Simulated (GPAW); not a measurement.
# CsFeF3 (P1) in GPAW: single point with PBE

Aim: the single point of CsFeF3 with PBE.

Everything below comes from runs of GPAW 26.7.0. Logs are shortened: lines on timing, memory, paths and dates and some standing lists are left out, and cuts for length are marked. The log counts tension as positive stress, the text compression.

## Step 1: The cell of the first run

The typed cell holds 5 atoms: a = 4.312 Å, b = 4.312 Å, c = 4.312 Å, α = 90.00°, β = 90.00°, γ = 90.00°.

The cell comes from a database or a generator and needn't be the stable form of this composition.

## Step 2: Single point, PBE, collinear spin, ferromagnetic start (atoms moved at random, drawn with an rms of 0.05 Å)

Input file run.py:

```python
from ase import Atoms
from ase.dft.bandgap import bandgap
from ase.io import write
from ase.units import GPa
from gpaw import GPAW, PW

atoms = Atoms(['Cs', 'Fe', 'F', 'F', 'F'],
              cell=[[4.31177, 0.0, 0.0],
                    [0.0, 4.31177, 0.0],
                    [0.0, 0.0, 4.31177]],
              scaled_positions=[[-0.003326, -0.001806, -0.00271],
                                [0.500831, 0.505792, 0.498148],
                                [0.498886, 0.005053, 0.500867],
                                [0.50499, 0.493793, 0.003763],
                                [-0.000477, 0.502281, 0.50955]],
              pbc=True)
atoms.set_initial_magnetic_moments([0.0, 3.0, 0.0, 0.0, 0.0])

calc = GPAW(mode=PW(800),
            xc='PBE',
            kpts={'size': (6, 6, 6), 'gamma': True},
            occupations={'name': 'fermi-dirac', 'width': 0.05},
            nbands=35,
            convergence={'density': 1e-05, 'energy': 1e-05},
            maxiter=150,
            txt='gpaw.txt')
atoms.calc = calc
energy = atoms.get_potential_energy()
forces = atoms.get_forces()
stress = atoms.get_stress()
calc.write('gs.gpw')
write('result.traj', atoms)
print(f'Energy: {energy:.6f} eV')
print('Forces (eV/A):')
print(forces.round(4))
print('Stress (GPa):', (stress / GPa).round(3))
print('Moments:', calc.get_magnetic_moments().round(3))
print('Fermi level:', round(calc.get_fermi_level(), 4), 'eV')
print(f'Gap: {bandgap(calc)[0]:.4f} eV, direct: {bandgap(calc, direct=True)[0]:.4f} eV')
```

Potentials or basis: GPAW PAW data sets (gpaw-data 1.2.1), pw.

Command:

```sh
$ OMP_NUM_THREADS=1 python run.py
```

gpaw.txt:

```text
__  _  _
 | _ |_)|_||  |
 |__||  | ||/\| - 26.7.0

Input parameters:
  mode=PW(ecut=800.0),
  convergence={'density': 1e-05, 'energy': 1e-05},
  kpts=MonkhorstPack(size=(6, 6, 6), gamma=True),
  maxiter=150,
  nbands=35,
  occupations=Occupations(name='fermi-dirac', width=0.05),
  xc=XC(name='PBE')

Diagonalizing LCAO Hamiltonian
Converting LCAO to pw mode
    .----------Cs
   /|          |
  / |          |
 *  |          |
 |  |   Fe    F|
 |  .--F-------.
 | /    F     /
 |/          /
 *----------*

Atoms  # Å, Bohr magnetons
|   | symbol |         x |         y |         z |    initial magnetic moments |
|---|--------|-----------|-----------|-----------|-----------------------------|
| 0 |     Cs | -0.014341 | -0.007787 | -0.011685 | ( 0.0000,  0.0000,  0.0000) |
| 1 |     Fe |  2.159468 |  2.180859 |  2.147900 | ( 0.0000,  0.0000,  3.0000) |
| 2 |      F |  2.151082 |  0.021787 |  2.159623 | ( 0.0000,  0.0000,  0.0000) |
| 3 |      F |  2.177401 |  2.129122 |  0.016225 | ( 0.0000,  0.0000,  0.0000) |
| 4 |      F | -0.002057 |  2.165720 |  2.197062 | ( 0.0000,  0.0000,  0.0000) |

Unit cell  # Å
| periodic |        x |        y |        z |  lengths |    angles |
|----------|----------|----------|----------|----------|-----------|
|      yes | 4.311770 | 0.000000 | 0.000000 | 4.311770 | 90.000000 |
|      yes | 0.000000 | 4.311770 | 0.000000 | 4.311770 | 90.000000 |
|      yes | 0.000000 | 0.000000 | 4.311770 | 4.311770 | 90.000000 |

Number of symmetries: 1
Symmetry operations  # r_c * U_cc + t_c -> r_c
|   | kind |            matrix            |
|---|------|------------------------------|
| 0 |  E   |  1, 0, 0,  0, 1, 0,  0, 0, 1 |

BZ-sampling:
  Number of BZ points: 216
  Number of IBZ points: 112

  Monkhorst-Pack size: [6, 6, 6]
  Monkhorst-Pack shift: [0.08333333333333333, 0.08333333333333333, 0.08333333333333333]

K-points  # in reciprocal-cell coordinates
|     |                                coordinates |     weight |
|-----|--------------------------------------------|------------|
|   0 | (  0.00000000,   0.00000000,   0.00000000) | 0.00462963 |
|   1 | (  0.00000000,   0.00000000,   0.16666667) | 0.00925926 |
|   2 | (  0.00000000,   0.00000000,   0.33333333) | 0.00925926 |
|   3 | (  0.00000000,   0.00000000,   0.50000000) | 0.00462963 |
|   4 | (  0.00000000,   0.16666667,  -0.33333333) | 0.00925926 |
|   5 | (  0.00000000,   0.16666667,  -0.16666667) | 0.00925926 |
|   6 | (  0.00000000,   0.16666667,   0.00000000) | 0.00925926 |
|   7 | (  0.00000000,   0.16666667,   0.16666667) | 0.00925926 |
|   8 | (  0.00000000,   0.16666667,   0.33333333) | 0.00925926 |
|   9 | (  0.00000000,   0.16666667,   0.50000000) | 0.00925926 |
| ... |                                            |            |
| 111 | (  0.50000000,   0.50000000,   0.50000000) | 0.00462963 |

Plane wave coefficients: 4224
Cutoff: 800.0 eV

Spin-components: 2 (collinear spins)
Bands:           35
Projectors:      26
Spin-degeneracy: 1
Datatype:        complex128

Parallelization:
  kpt:    1
  domain: 1
  band:   1

Density:
  Valence electrons: 38.0
  Components: 2
  Grid points: [30 30 30]
  Charge: 0.0  # |e|

Potential:
  Grid points: [30 30 30]

species:
  Cs:
    name:    Caesium
    Z:       55.0
    valence: 9
    core:    46
    charge:  0.0  # [|e|]
    compensation charges:
      type: gauss
      rc: 0.33  # [Å]
      lmax: 2
    cutoffs:
      filter: 2.06  # [Å]
      core: 2.51  # [Å]
    projectors
    | kind |    occ | energy [eV] | rcut [Å] |
    |------|--------|-------------|----------|
    |   5s |  2.000 |     -26.706 |    1.164 |
    |   6s |  1.000 |      -2.085 |    1.164 |
    |   5p |  6.000 |     -13.523 |    1.058 |
    |    p |        |      13.688 |    1.058 |
    |    d |        |       0.000 |    1.058 |

    Using partial waves for Cs as LCAO basis

  Fe:
    name:    Iron
    Z:       26.0
    valence: 8
    core:    18
    charge:  0.0  # [|e|]
    compensation charges:
      type: gauss
      rc: 0.33  # [Å]
      lmax: 2
    cutoffs:
      filter: 2.06  # [Å]
      core: 2.67  # [Å]
    projectors
    | kind |    occ | energy [eV] | rcut [Å] |
    |------|--------|-------------|----------|
    |   4s |  2.000 |      -5.291 |    1.164 |
    |   4p |  0.000 |      -1.326 |    1.058 |
    |   3d |  6.000 |      -7.505 |    1.058 |
    |    s |        |      21.920 |    1.164 |
    |    p |        |      25.885 |    1.058 |
    |    d |        |      19.706 |    1.058 |

    Using partial waves for Fe as LCAO basis

  F:
    name:    Fluorine
    Z:       9.0
    valence: 7
    core:    2
    charge:  0.0  # [|e|]
    compensation charges:
      type: gauss
      rc: 0.20  # [Å]
      lmax: 2
    cutoffs:
      filter: 1.14  # [Å]
      core: 0.74  # [Å]
    projectors
    | kind |    occ | energy [eV] | rcut [Å] |
    |------|--------|-------------|----------|
    |   2s |  2.000 |     -29.898 |    0.635 |
    |   2p |  5.000 |     -11.110 |    0.635 |
    |    s |        |      -2.687 |    0.635 |
    |    p |        |      16.102 |    0.635 |
    |    d |        |       0.000 |    0.635 |

    Using partial waves for F as LCAO basis

Reference energy: -254561.773442  # eV

eigensolver:
  PPCG
  Converge bands: occupied
  niter=2

density mixing:
  MSR1-Mixer
  Pratt-step length: 0.05
  Maximum mixing coefficient: 0.75
  Old densities: 10
  SVD Regularization: 0.005
  Good broyden scale: 1.0
  Trust region scale: 1.0
  Backstep threshold: 4.0
  History deletion threshold: 6.0
  Fourier metric: weight=20.0, sigma=0.015

occupation numbers:
  Fermi-Dirac:
    width: 0.0500  # eV

poisson solver:
  ecut: 6400.0  # eV

xc functional:
  name: PBE with 2 nearest neighbor stencil

convergence criteria:
- Maximum integral of absolute [dens]ity change: 1e-05 electrons / valence electron
- Maximum [total energy] change in last 3 cyles: 1e-05 eV / valence electron
- Maximum integral of absolute [eigenst]ate change: 4e-08 eV^2 / valence electron
maximum number of iterations: 150

SCF iterations
|iter     | |      energy | eigst |  dens |  magmom |
|---------|-|-------------|-------|-------|---------|
|iter:   1| |  -27.079089 | -0.26 |       |  +3.0103|
|iter:   2| |  -26.835893 | -1.95 | -0.99 |  +3.0598|
|iter:   3| |  -26.288061 | -1.04 | -1.03 |  +3.6104|
|iter:   4| |  -26.339086 | -2.95 | -1.51 |  +3.8752|
|iter:   5| |  -26.346303 | -3.12 | -1.97 |  +3.9874|
|iter:   6| |  -26.346384 | -4.56 | -2.63 |  +3.9999|
|iter:   7| |  -26.346428c| -5.26 | -3.03 |  +4.0005|
|iter:   8| |  -26.346439c| -6.03 | -3.54 |  +4.0003|
|iter:   9| |  -26.346443c| -6.53 | -3.79 |  +4.0003|
|iter:  10| |  -26.346468c| -6.28 | -3.96 |  +3.9998|
|iter:  11| |  -26.346502c| -6.41 | -3.84 |  +3.9999|
|iter:  12| |  -26.348514 | -4.14 | -3.77 |  +4.0011|
|iter:  13| |  -26.346461 | -4.07 | -3.08 |  +3.9999|
|iter:  14| |  -26.346432 | -5.47 | -3.77 |  +3.9999|
|iter:  15| |  -26.346441c| -6.43 | -4.48 |  +4.0000|
|iter:  16| |  -26.346433c| -6.34 | -4.05 |  +4.0000|
|iter:  17| |  -26.346436c| -6.57 | -4.70 |  +4.0001|
|iter:  18| |  -26.346436c| -7.38 | -4.10 |  +4.0000|
|iter:  19| |  -26.346438c| -7.07 | -4.47 |  +4.0001|
|iter:  20| |  -26.346438c| -7.86c| -4.28 |  +4.0000|
|iter:  21| |  -26.346437c| -7.96c| -4.34 |  +4.0000|
|iter:  22| |  -26.346438c| -7.63c| -4.35 |  +4.0000|
|iter:  23| |  -26.346442c| -7.30 | -4.35 |  +4.0000|
|iter:  24| |  -26.346438c| -7.51c| -4.23 |  +4.0000|
|iter:  25| |  -26.346435c| -7.37 | -4.35 |  +4.0000|
|iter:  26| |  -26.346434c| -7.59c| -4.53 |  +4.0000|
|iter:  27| |  -26.346433c| -7.57c| -4.65 |  +4.0000|
|iter:  28| |  -26.346433c| -7.90c| -4.98 |  +4.0000|
|iter:  29| |  -26.346433c| -8.14c| -5.28c|  +4.0000|

Converged in 29 steps
Energy contributions relative to reference atoms: (reference = -254561.773442)

Energy contributions:
  Kinetic:          44.753556
  Coulomb:         -40.146692
  Zero:              0.205561
  External:          0.000000
  Xc:              -31.137345
  Entropy:          -0.043027
  Spinorbit:         0.000000
  ----------------------------
  Free energy:     -26.367946
  Extrapolated:    -26.346433

dipole moment: (36.648218, 11.771804, 11.462360)  # |e|*Ang

Total magnetic moment: (0.000000, 0.000000, 4.000004)

Local magnetic moments
|        x |        y |         z |
|----------|----------|-----------|
| 0.000000 | 0.000000 | -0.000043 |  # Cs   0
| 0.000000 | 0.000000 |  3.571016 |  # Fe   1
| 0.000000 | 0.000000 |  0.067372 |  # F    2
| 0.000000 | 0.000000 |  0.067526 |  # F    3
| 0.000000 | 0.000000 |  0.067249 |  # F    4

Fermi level: 6.163
Eigenvalues  # (at kpt = [0.000, 0.000, 0.000])
| band index |      eig [eV] | occ [0-1] |      eig [eV] | occ [0-1] |
|------------|---------------|-----------|---------------|-----------|
|          0 |       -18.169 |     1.000 |       -18.026 |     1.000 |
|        ... |               |           |               |           |
|         12 |         1.103 |     1.000 |         1.218 |     1.000 |
|         13 |         1.663 |     1.000 |         1.780 |     1.000 |
|         14 |         1.664 |     1.000 |         1.782 |     1.000 |
|         15 |         1.668 |     1.000 |         1.783 |     1.000 |
|         16 |         2.654 |     1.000 |         5.867 |     0.997 |
|         17 |         2.661 |     1.000 |         5.875 |     0.997 |
|         18 |         2.665 |     1.000 |         5.876 |     0.997 |
|         19 |         2.754 |     1.000 |         6.860 |     0.000 |
|         20 |         2.757 |     1.000 |         6.868 |     0.000 |
|         21 |         7.594 |     0.000 |         8.276 |     0.000 |
|         22 |        10.584 |     0.000 |        10.610 |     0.000 |
|         23 |        10.591 |     0.000 |        10.616 |     0.000 |
|         24 |        13.649 |     0.000 |        13.781 |     0.000 |
|         25 |        13.652 |     0.000 |        13.784 |     0.000 |
|         26 |        13.655 |     0.000 |        13.786 |     0.000 |
|         27 |        14.123 |     0.000 |        14.793 |     0.000 |
|        ... |               |           |               |           |
|         34 |        22.418 |     0.000 |        22.915 |     0.000 |

No gap
No difference between direct/indirect transitions

Forces  # eV/Ang
|        x |        y |        z |
|----------|----------|----------|
|  0.06656 |  0.03503 |  0.07807 |  # Cs   0
| -0.01945 | -0.09574 |  0.09039 |  # Fe   1
| -0.00360 | -0.06173 | -0.01837 |  # F    2
| -0.07380 |  0.11019 | -0.03175 |  # F    3
|  0.03027 |  0.01239 | -0.11824 |  # F    4

Stress tensor  # eV/Ang^3
|        x |         y |         z |
|----------|-----------|-----------|
| 0.005655 |  0.000016 |  0.000023 |
| 0.000016 |  0.005605 | -0.000109 |
| 0.000023 | -0.000109 |  0.005468 |

# Writing to gs.gpw (mode='')
```

Run time: 23 min. Hardware: 1 thread of Arm Neoverse V2, shared host; peak memory 0.86 GiB.

What came out:

```yaml
Free_energy: -26.3679 eV
Pressure: -0.9 GPa
Largest_force: 0.136 eV/Å
Band_gap_on_the_k_mesh: none (metal or under the smearing width)
Net_moment: 4.00 μB per cell
Site_moments: Cs -0.00; Fe +3.57; F +0.07 μB
```

Forces in eV/Å, atoms in the order of the input:
```
Cs   0.067  0.035  0.078
Fe  -0.019 -0.096  0.090
F   -0.004 -0.062 -0.018
F   -0.074  0.110 -0.032
F    0.030  0.012 -0.118
```

Caveat: a cell with one magnetic atom can't hold antiferromagnetic order, which such compounds often take; semilocal functionals often make such compounds metallic where correlation or magnetic order opens a gap, which also shifts bond lengths. The run has no spin-orbit coupling, so splittings on Cs are missing.
